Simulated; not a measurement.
## Ba2CaTeO6: single point with PBE

Ba2CaTeO6:

```
Ba Te Ca O
1.0
     0.00000    4.25432    4.25432
     4.25432    0.00000    4.25432
     4.25432    4.25432    0.00000
Ba Te Ca O
2 1 1 6
Direct
  0.25000 0.25000 0.25000
  0.75000 0.75000 0.75000
  0.50000 0.50000 0.50000
  0.00000 0.00000 0.00000
  0.27007 0.72993 0.27007
  0.27007 0.72993 0.72993
  0.27007 0.27007 0.72993
  0.72993 0.72993 0.27007
  0.72993 0.27007 0.27007
  0.72993 0.27007 0.72993
```

The cell is a database's computed one.

```yaml
Program: an electronic-structure code
Task: single point
Functional: PBE
Potentials_or_basis: built-in PAW
Cutoff: "420 eV (not typed: the program's choice for these potentials)"
k_mesh: 6 × 6 × 6
Occupations: fermi-dirac, width 0.05 eV
Spin: no spin polarisation
```

| Quantity | Value |
| --- | --- |
| Pressure | -0.7 GPa |
| Largest force | 0.046 eV/Å |
| Band gap on the k mesh | 3.05 eV, direct |

Forces on the atoms (eV/Å):
```
Ba   0.000  0.000  0.000
Ba   0.000  0.000  0.000
Te   0.000  0.000  0.000
Ca   0.000  0.000  0.000
O    0.000 -0.046  0.000
O    0.046  0.000  0.000
O    0.000  0.000 -0.046
O    0.000  0.000  0.046
O   -0.046  0.000  0.000
O    0.000  0.046  0.000
```

Levels at points of the mesh, in eV from the valence-band top:
```csv
k point,band 39,band 40,band 41,band 42,band 43,band 44
"(0.00, 0.00, 0.00)",0.00,0.00,0.00,3.05,4.76,4.76
"(0.00, 0.00, -0.50)",-0.35,-0.35,-0.29,4.30,5.81,6.08
"(0.00, -0.50, -0.50)",-0.90,-0.90,-0.04,3.59,6.26,6.55
```

Wall time 2.8 s on 4 threads of Arm Neoverse V1, on a shared host, peak memory 0.59 GiB.

Caveat: the pressure holds a Pulay correction of +0.5 GPa for the finite cutoff; spin-orbit coupling is left out, which moves the levels of the heavy elements. A k mesh can miss the band edges.
